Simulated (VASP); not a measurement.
# LiTaO3 (R3c) in VASP: settings compared, part 2 of 2

VASP 6.6.1. The steps go on from the part before.

### Step 4. Relaxation of cell and atoms, PBEsol

File INCAR:

```
PREC = Accurate
ENCUT = 600
EDIFF = 1E-6
ISMEAR = 0
SIGMA = 0.03
LREAL = F
LASPH = T
NELM = 80
ALGO = Normal
ISIF = 3
LWAVE = F
LCHARG = F
GGA = PS
IBRION = 2
NSW = 90
EDIFFG = -0.01
KPAR = 4
```

File KPOINTS:

```
regular mesh
0
Gamma
  6 6 6
```

File POSCAR:

```
LiTaO3
1.0
    2.5770000000      1.4878316437      4.5943333333
   -2.5770000000      1.4878316437      4.5943333333
    0.0000000000     -2.9756632874      4.5943333333
Li Ta O
2 2 6
Direct
    0.2808000000      0.2808000000      0.2808000000
    0.7808000000      0.7808000000      0.7808000000
    0.0009000000      0.0009000000      0.0009000000
    0.5009000000      0.5009000000      0.5009000000
    0.1192700000      0.3637000000      0.7264300000
    0.7264300000      0.1192700000      0.3637000000
    0.3637000000      0.7264300000      0.1192700000
    0.2264300000      0.8637000000      0.6192700000
    0.8637000000      0.6192700000      0.2264300000
    0.6192700000      0.2264300000      0.8637000000
```

Potentials or basis: VASP PAW PBE potentials, release 64 (Li_sv, Ta_pv, O).

Run with:

```sh
cat potpaw_PBE.64/Li_sv/POTCAR potpaw_PBE.64/Ta_pv/POTCAR potpaw_PBE.64/O/POTCAR > POTCAR
mpirun -np 4 vasp_std > vasp.out
```

OUTCAR:

```text
PREC = Accurate
   ENCUT = 600
   EDIFF = 1E-6
   ISMEAR = 0
   LREAL = F
   LASPH = T
   NELM = 80
   ISIF = 3
   GGA = PS
   IBRION = 2
   NSW = 90
   EDIFFG = -0.01

 ion  position               nearest neighbor table
   1  0.281  0.281  0.281-   8 2.04  10 2.04   9 2.04   4 3.03   3 3.07   3 3.07   3 3.07
   2  0.781  0.781  0.781-   7 2.04   6 2.04   5 2.04   3 3.03   4 3.07   4 3.07   4 3.07
   3  0.001  0.001  0.001-   5 1.91   6 1.91   7 1.91   9 2.07   8 2.07  10 2.07   2 3.03   1 3.07
                             1 3.07   1 3.07
   4  0.501  0.501  0.501-   9 1.91  10 1.91   8 1.91   5 2.07   7 2.07   6 2.07   1 3.03   2 3.07
                             2 3.07   2 3.07
   5  0.119  0.364  0.726-   3 1.91   2 2.04   4 2.07
   6  0.726  0.119  0.364-   3 1.91   2 2.04   4 2.07
   7  0.364  0.726  0.119-   3 1.91   2 2.04   4 2.07
   8  0.226  0.864  0.619-   4 1.91   1 2.04   3 2.07
   9  0.864  0.619  0.226-   4 1.91   1 2.04   3 2.07
  10  0.619  0.226  0.864-   4 1.91   1 2.04   3 2.07

[... 431 lines left out ...]
  ext. energy  EPLUGINS =         0.00000000
  ---------------------------------------------------
  free energy    TOTEN  =       -87.80320818 eV

  energy without entropy =      -87.80320818  energy(sigma->0) =      -87.80320818

 E-fermi :   1.9149     XC(G=0): -11.1431

 val. band max:        1.6775130357   @ k =   0.1667   0.1667   0.1667
 cond. band min:       5.3878397068   @ k =   0.0000   0.0000   0.0000
 fundamental gap:      3.7103266711
 Fermi energy:         1.9148936546

 k-point     1 :       0.0000    0.0000    0.0000
  band No.  band energies     occupation
      1     -40.2039      2.00000
      2     -40.2006      2.00000
      3     -31.9486      2.00000
      4     -31.9486      2.00000
      5     -31.9208      2.00000
      6     -31.8319      2.00000
[... 973 lines left out ...]
     37       7.5454      0.00000
     38       7.8037      0.00000

 [... further k-points ...]
[... 5 lines left out ...]
  --------------------------------------------------------------------------------------
  -------------------------------------------------------------------------------------
  Total        0.0526369      0.0526369      0.0042568      0.0000000     -0.0000000      0.0000000
  in kB        0.8031077      0.8031077      0.0649483      0.0000000     -0.0000000      0.0000000
  external PRESSURE =       0.5570546 kB  Pullay stress =       0.0000000 kB
[... 25 lines left out ...]
  FREE ENERGIE OF THE ION-ELECTRON SYSTEM (eV)
  ---------------------------------------------------
  free  energy   TOTEN  =       -87.8032081767 eV

  energy  without entropy=      -87.8032081767  energy(sigma->0) =      -87.80320818

 reached required accuracy - stopping structural energy minimisation
```

OSZICAR:

```text
N       E                     dE             d eps       ncg     rms          rms(c)
DAV:   1     0.641057230928E+03    0.64106E+03   -0.37849E+04  2440   0.197E+03
DAV:   2    -0.493402970773E+02   -0.69040E+03   -0.66770E+03  2974   0.510E+02
DAV:   3    -0.100243499352E+03   -0.50903E+02   -0.50651E+02  3256   0.134E+02
[... 99 lines left out ...]
       N       E                     dE             d eps       ncg     rms          rms(c)
DAV:   1    -0.878030700358E+02    0.97050E-04   -0.67515E-02  2432   0.162E+00    0.376E-02
DAV:   2    -0.878032096690E+02   -0.13963E-03   -0.15376E-03  2588   0.247E-01    0.189E-02
DAV:   3    -0.878032094695E+02    0.19949E-06   -0.54005E-05  3746   0.390E-02    0.104E-02
DAV:   4    -0.878032079782E+02    0.14913E-05   -0.65914E-06  2576   0.179E-02    0.277E-03
DAV:   5    -0.878032081767E+02   -0.19854E-06   -0.11654E-06  1228   0.651E-03
  14 F= -.87803208E+02 E0= -.87803208E+02  d E =-.159565E-03
```

Wall time 5.1 min (4 MPI ranks of Intel Xeon Platinum 8375C at 2.90GHz (Ice Lake), shared host); peak memory 0.41 GiB.

Results:

* Free energy: -87.8032 eV
* Relaxed volume: 10.50 Å³/atom
* Relaxed cell: a = 5.467 Å, b = 5.467 Å, c = 5.467 Å, α = 56.07°, β = 56.07°, γ = 56.07°
* Space group after relaxing (to 0.05 Å): R3c (No. 161)
* Energy gained by relaxing: 0.9 meV/atom
* Ionic steps: 14
* Pressure after relaxing: 0.1 GPa
* Largest force after relaxing: 0.009 eV/Å
* Band gap on the k mesh: 3.71 eV, indirect (least direct gap 3.74 eV)

Forces in eV/Å, atoms in the order of the input:
```
Li   0.000  0.000  0.009
Li   0.000  0.000  0.009
Ta   0.000  0.000 -0.009
Ta   0.000  0.000 -0.009
O    0.005  0.005  0.000
O   -0.007  0.002  0.000
O    0.002 -0.007  0.000
O   -0.002 -0.007  0.000
O   -0.005  0.005  0.000
O    0.007  0.002  0.000
```

The path:
```csv
step,energy change (eV),largest force (eV/Å),pressure (GPa),volume (Å³)
1,0.0000,0.2680,0.08,105.69
2,-0.0057,0.0583,-0.91,105.77
3,-0.0057,0.0574,-0.85,105.77
4,-0.0070,0.0657,0.70,104.96
5,-0.0075,0.0528,0.15,105.25
6,-0.0084,0.0306,0.08,105.24
7,-0.0088,0.0203,-0.01,105.23
8,-0.0090,0.0171,-0.06,105.21
9,-0.0092,0.0213,-0.16,105.17
10,-0.0093,0.0150,0.00,105.08
11,-0.0093,0.0143,0.12,105.02
12,-0.0094,0.0115,0.10,105.02
13,-0.0094,0.0111,0.08,105.02
14,-0.0095,0.0091,0.06,105.01
```

Final structure:
```
Li Ta O
1.0
     2.56951    1.48351    4.59131
    -2.56951    1.48351    4.59131
     0.00000   -2.96701    4.59131
Li Ta O
2 2 6
Direct
  0.28242 0.28242 0.28242
  0.78242 0.78242 0.78242
  0.99938 0.99938 0.99938
  0.49938 0.49938 0.49938
  0.11709 0.36635 0.72587
  0.72587 0.11709 0.36635
  0.36635 0.72587 0.11709
  0.22587 0.86635 0.61709
  0.86635 0.61709 0.22587
  0.61709 0.22587 0.86635
```

Caveat: the cutoff is under 1.25 times the usual one of these potentials, so pressure, stress and relaxed cells hold a basis-set (Pulay) error; the PAW data sets were made with another functional, which shifts forces and pressure a little; spin-orbit coupling is left out, which moves the levels of the heavy elements. A k mesh can miss the band edges.
